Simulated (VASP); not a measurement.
Crystal: TlBr.

```xyz
2
Lattice="3.9800 0.0000 0.0000 0.0000 3.9800 0.0000 0.0000 0.0000 3.9800" Properties=species:S:1:pos:R:3 pbc="T T T"
Tl    0.0000    0.0000    0.0000
Br    1.9900    1.9900    1.9900
```

```yaml
Program: VASP 6.6.1
Task: single point
Functional: PBE
Potentials_or_basis: VASP PAW PBE potentials, release 64 (Tl_d, Br)
Cutoff: 520 eV
k_mesh: 7 × 7 × 7
Occupations: fermi-dirac, width 0.05 eV
Spin: no spin polarisation
```

On this cell: pressure 1.2 GPa; largest force zero by symmetry; band gap on the k mesh 2.30 eV, direct.

The same run follows on a disturbed copy (atoms moved at random, drawn with an rms of 0.05 Å):

```xyz
2
Lattice="3.9800 0.0000 0.0000 0.0000 3.9800 0.0000 0.0000 0.0000 3.9800" Properties=species:S:1:pos:R:3 pbc="T T T"
Tl   -0.0628    0.0002    0.0514
Br    1.9593    1.9569    1.9865
```

Problem. What changes?

Solution. The energy moves by +0.4 meV/atom; pressure 1.2 GPa; largest force 0.022 eV/Å; band gap on the k mesh 2.30 eV, direct.

Forces on the atoms (eV/Å):
```
Tl   0.010 -0.010 -0.016
Br  -0.010  0.010  0.016
```

Caveats: spin-orbit coupling is left out, which as a rule narrows the gap of such compounds by several tenths of an eV; an odd mesh through Γ misses points on the zone boundary, where band edges often lie.

Of two timed runs behind this (PBE single point; inputs of 2 atoms), the shorter took 17 s of wall time and the longer 2.5 min, on one MPI rank of Intel Xeon Platinum 8488C (Sapphire Rapids). Launch command: `mpirun -np 1 vasp_std > vasp.out`. The hosts were shared with other jobs, which can slow a run.
